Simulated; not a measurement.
Rough cost of magnetic runs on CuNi (R-3m), 1 thread of Arm Neoverse V1, on a shared host.

```xyz
2
Lattice="1.2390 0.7153 4.0715 -1.2390 0.7153 4.0715 0.0000 -1.4307 4.0715" Properties=species:S:1:pos:R:3 pbc="T T T"
Cu    0.0000    0.0000    0.0000
Ni    0.0000    0.0000    6.1073
```

```csv
run,"functional, mesh",k points solved,bands,iterations,wall time (s),peak memory (GiB)
AE-PAW: volume scaled by 1.04,"PBE, 15×15×15",344,24,20,140,1.3
PAW: volume scaled by 0.96,"PBE, 15×15×15",344,24,24,68,0.51
LAPW: volume scaled by 0.86,"PBE, 15×15×15",344,24,23,330,1.5
PAW: volume scaled by 0.8,"PBE, 15×15×15",344,24,20,52,0.48
"PAW: volume scaled by 0.8, no spin polarisation","PBE, 15×15×15",344,23,7,9.5,0.4
AE-PAW: volume scaled by 0.86,"PBE, 15×15×15",344,24,25,170,1.3
PAW: volume scaled by 0.92,"PBE, 15×15×15",344,24,22,57,0.5
"PAW: volume scaled by 1.1, no spin polarisation","PBE, 15×15×15",344,23,7,18,0.43
PAW: free moments from the typed start,"PBE, 15×15×15",344,24,20,54,0.52
```

Roughly how much dearer is an iteration by LAPW than by PAW among the runs with the first row's mesh and spin treatment (collinear)?

About 5 times (medians of wall time over iterations; times from a shared host are rough).
